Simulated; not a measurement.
## Ba3PbO: convergence with ecutrho ratio

Crystal: Ba3PbO.

```xyz
5
Lattice="5.4590 0.0000 0.0000 0.0000 5.4590 0.0000 0.0000 0.0000 5.4590" Properties=species:S:1:pos:R:3 pbc="T T T"
Pb   -0.0179   -0.0139   -0.0031
Ba    2.7216    2.6987    0.0454
Ba    2.7640   -0.0162    2.7680
Ba    0.0126    2.7505    2.7335
O     2.7429    2.7327    2.7281
```

The cell isn't the ideal one: atoms moved at random, drawn with an rms of 0.05 Å.

* Program: an electronic-structure code
* Task: convergence study
* Functional: r2SCAN
* Potentials or basis: built-in PAW
* Cutoff: 500 eV
* Density cutoff: 2000 eV
* k mesh: 4 × 4 × 4
* Occupations: fermi-dirac, width 0.1 eV
* Spin: no spin polarisation

These are the settings of the first run; the series varies ecutrho ratio, with any setting tied to it.

Hardware: 2 threads of Arm Neoverse V2, on a shared host.

| ecutrho ratio | energy less the tightest run, at zero smearing (meV/atom) | SCF cycles | CPU time (s) | peak memory (GiB) |
| --- | --- | --- | --- | --- |
| 4 | 0.00 | 7 | 54 | 0.68 |
| 5 | 0.00 | 7 | 47 | 0.82 |
| 6 | 0.00 | 7 | 50 | 0.98 |
| 8 | 0.00 | 7 | 57 | 1.4 |
| 10 | 0.00 | 7 | 61 | 1.6 |
| 12 | 0.00 | 7 | 72 | 2.2 |

Against the tightest run, the energy stays within 1 meV/atom from 4 on. The tightest run that finished is the yardstick and may itself not be fully converged.

 The run has no spin-orbit coupling, so splittings on Ba, Pb are missing.
